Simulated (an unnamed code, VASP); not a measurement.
Two plane-wave programs on TiSi

```xyz
2
Lattice="3.7476 0.0000 0.0000 0.0000 1.7823 2.1106 0.0000 -1.7823 2.1106" Properties=species:S:1:pos:R:3 pbc="T T T"
Ti    0.0000    0.0000    0.1893
Si    1.8738    0.0000    2.3498
```

Change from the starting cell: volume scaled by 0.96.

Alike in both runs: task single point; functional PBEsol; k mesh 7 × 10 × 10; occupations fermi-dirac, width 0.05 eV; no spin polarisation.

|  | VASP | unnamed code |
| --- | --- | --- |
| version | VASP 6.6.1 | unnamed code |
| potentials or method | VASP PAW PBE potentials, release 64 (Ti_sv, Si) | unnamed-code PAW |
| plane-wave cutoff (eV) | 520 | 420 |
| valence electrons in the cell | 16 | 16 |

The unnamed code gave:

- gap on the k mesh at the Fermi level (eV): none
- pressure (GPa): 1.3
- largest component of the traceless stress (GPa): 2.01
- rms of the force components (eV/Å): 0.031

**Question.** What did VASP give for the same quantities?

**Answer.** gap on the k mesh at the Fermi level (eV): none; pressure (GPa): 1.3; largest component of the traceless stress (GPa): 2.09; rms of the force components (eV/Å): 0.031.

Atom by atom the forces differ by 0.000 eV/Å (rms over components). A gap of «none» marks a metal or a gap that the smearing closes. With one functional, cell and mesh, what is left measures potentials, basis and numerics.

Caveats: the PAW data sets were made with another functional, which shifts forces and pressure a little (VASP); the PAW data sets come from PBE, with cores solved anew for the run's functional, which leaves a small shift of forces and pressure (unnamed code).

How long it took:

|  | VASP | unnamed code |
| --- | --- | --- |
| wall time | not given | 4.5 s |
| run on | 1 core | 1 thread |
| processor | Intel Xeon Platinum 8488C (Sapphire Rapids) | Intel Xeon at 2.3 GHz |
| launch command | `mpirun -np 1 vasp_std > vasp.out` | `dft run input.yaml --threads 1 --pin off --max-ram 3584MiB --backend cpu --events-out ev --progress --plain --runs-dir out` |

Each run was timed once on a shared host, so it is rough. A time includes anything else that the run computed. The unnamed code was a development build.
